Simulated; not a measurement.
# Be: band structure with r2SCAN

Crystal: Be.

```
CELL_PARAMETERS angstrom
2.28530 0.00000 0.00000
-1.14265 1.97913 0.00000
0.00000 0.00000 3.58420
ATOMIC_POSITIONS crystal
Be 0.66667 0.33333 0.75000
Be 0.33333 0.66667 0.25000
```

```
Program             : unnamed code
Task                : band structure
Functional          : r2SCAN
Potentials or basis : all-electron LAPW, scalar-relativistic
Cutoff              : 140 eV (chosen from the basis error)
Basis error allowed : 0.001 eV/atom
k mesh              : 13 × 13 × 8
Occupations         : fermi-dirac, width 0.05 eV
Spin                : no spin polarisation
```

```json
{
  "Pressure": "-2.8 GPa",
  "Band gap along the path": "none (metal or under the smearing width)"
}
```

Stress tensor (GPa, compression positive):
```
-2.61  0.00  0.00
 0.00 -2.61  0.00
 0.00  0.00 -3.20
```

Levels at the corners of the path, in eV from the Fermi level:
```csv
point,band 3,band 4,band 5,band 6,band 7
Γ,-11.93,-4.45,1.21,17.12,17.12
M,-5.15,-3.20,4.04,6.87,7.26
K,-2.51,-0.94,-0.94,7.25,7.25
Γ,-11.93,-4.45,1.21,17.12,17.12
A,-9.60,-9.60,11.50,11.50,18.91
L,-3.63,-3.63,1.62,1.62,12.90
H,-0.99,-0.99,0.48,0.48,6.57
A,-9.60,-9.60,11.50,11.50,18.91
```

Run time: 2.5 s on 1 thread of Arm Neoverse V2 (shared host), peak memory 0.21 GiB.
